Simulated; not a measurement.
**A crystal of composition KHO at more than one level of theory**

Plane-wave PAW calculations, scalar-relativistic unless spin-orbit coupling is named; Γ-centred meshes, relaxations with the symmetry kept. Pressure is positive in compression. No spin polarisation at the first level.

Plane waves to 420 eV, a k mesh through Γ of 4×6×4 on the computed 12-atom cell and Gaussian smearing (0.02 eV); no spin polarisation.

Structure relaxed with PBE+D3(BJ):

```cif
data_structure
_symmetry_space_group_name_H-M 'P2_1/c'
_symmetry_Int_Tables_number 14
_cell_length_a 5.6253
_cell_length_b 3.9463
_cell_length_c 7.8942
_cell_angle_alpha 90.000
_cell_angle_beta 111.721
_cell_angle_gamma 90.000
_cell_volume 162.80
loop_
_atom_site_label
_atom_site_type_symbol
_atom_site_symmetry_multiplicity
_atom_site_Wyckoff_symbol
_atom_site_fract_x
_atom_site_fract_y
_atom_site_fract_z
_atom_site_occupancy
K1 K 4 e 0.28129 0.74844 0.06848 1
H1 H 4 e 0.93463 0.89044 0.23406 1
O1 O 4 e 0.79204 0.72779 0.20406 1
```

```json
{"level": "PBE+D3(BJ)", "cell": "relaxed", "cutoff (eV)": "420", "k mesh": "4×6×4", "primitive cell": "a = 5.63 Å, b = 3.95 Å, c = 7.89 Å, α = 90.00°, β = 111.72°, γ = 90.00°", "V (Å³/atom)": "13.6", "P (GPa; residual where relaxed)": "-0.03", "gap on mesh (eV)": "3.93"}
{"level": "HSE06", "cell": "same cell", "cutoff (eV)": "420", "k mesh": "4×4×2", "primitive cell": "a = 5.63 Å, b = 3.95 Å, c = 7.89 Å, α = 90.00°, β = 111.72°, γ = 90.00°", "V (Å³/atom)": "13.6", "P (GPa; residual where relaxed)": "-0.10", "gap on mesh (eV)": "5.57"}
```

Cost: 2 runs of about 3.7 core-minutes in all, on Intel Xeon Platinum 8488C (Sapphire Rapids) (shared hosts).